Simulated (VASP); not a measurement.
Wanted: the native input for a VASP 6.6.1 run.

```
Task                   : relaxation of cell and atoms
Functional             : PBE
Dispersion             : D3(BJ)
Potentials or basis    : VASP PAW PBE potentials, release 64 (Ta_pv, S)
Cutoff                 : 600 eV
k mesh                 : 9 × 9 × 3
Occupations            : fermi-dirac, width 0.05 eV
Spin                   : no spin polarisation
Further INCAR settings : ALGO = Normal; EDIFF = 1e-06; IBRION = 2; EDIFFG = -0.01; NSW = 40; ISIF = 3
```

The structure of TaS2 lies in POSCAR:

```
TaS2
1.0
    3.3385202152      0.0000000000      0.0000000000
   -1.6692601076      2.8912433174      0.0000000000
    0.0000000000      0.0000000000     12.5510734900
Ta S
2 4
Direct
    0.0000000000      0.0000000000      0.7500000000
    0.0000000000      0.0000000000      0.2500000000
    0.3333333333      0.6666666667      0.3734672200
    0.6666666667      0.3333333333      0.8734672200
    0.6666666667      0.3333333333      0.6265327800
    0.3333333333      0.6666666667      0.1265327800
```

The cell is a database's computed one.

These files were run (other wordings do the same):

INCAR

```
PREC     = Accurate       # precision mode
ENCUT    = 600            # plane-wave cutoff, eV
EDIFF    = 1E-6           # SCF threshold, eV
ISMEAR   = -1             # smearing method
SIGMA    = 0.05           # smearing width, eV
LREAL    = False          # projectors in reciprocal space
LASPH    = True           # aspherical terms in the spheres
NELM     = 60             # most SCF steps
ALGO     = Normal         # electronic algorithm
ISIF     = 3              # what is computed and relaxed
LWAVE    = False          # write WAVECAR
LCHARG   = False          # write CHGCAR
GGA      = PE             # functional
IVDW     = 12             # dispersion correction
IBRION   = 2              # ionic algorithm
NSW      = 40             # ionic steps
EDIFFG   = -0.01          # ionic threshold
```

KPOINTS

```
regular mesh
0
Gamma
  9 9 3
```

Potentials or basis: VASP PAW PBE potentials, release 64 (Ta_pv, S).

Command:

```sh
$ cat potpaw_PBE.64/Ta_pv/POTCAR potpaw_PBE.64/S/POTCAR > POTCAR
$ mpirun -np 1 vasp_std > vasp.out
```

Results of the run:

```yaml
Relaxed_volume: 18.43 Å³/atom
Relaxed_cell: a = 3.300 Å, b = 3.300 Å, c = 11.727 Å, α = 90.00°, β = 90.00°, γ = 120.00°
Space_group_after_relaxing_to_0.05_Å: P6_3/mmc (No. 194)
Energy_gained_by_relaxing: 16.4 meV/atom
Ionic_steps: 14
Pressure_after_relaxing: 0.1 GPa
Largest_force_after_relaxing: 0.004 eV/Å
Band_gap_on_the_k_mesh: none (metal or under the smearing width)
Dispersion_energy_per_atom: -0.426 eV
```

Run time: 10 min on 1 thread of Intel(R) Xeon(R) Platinum 8559C (Emerald Rapids) (shared host), peak memory 0.33 GiB.
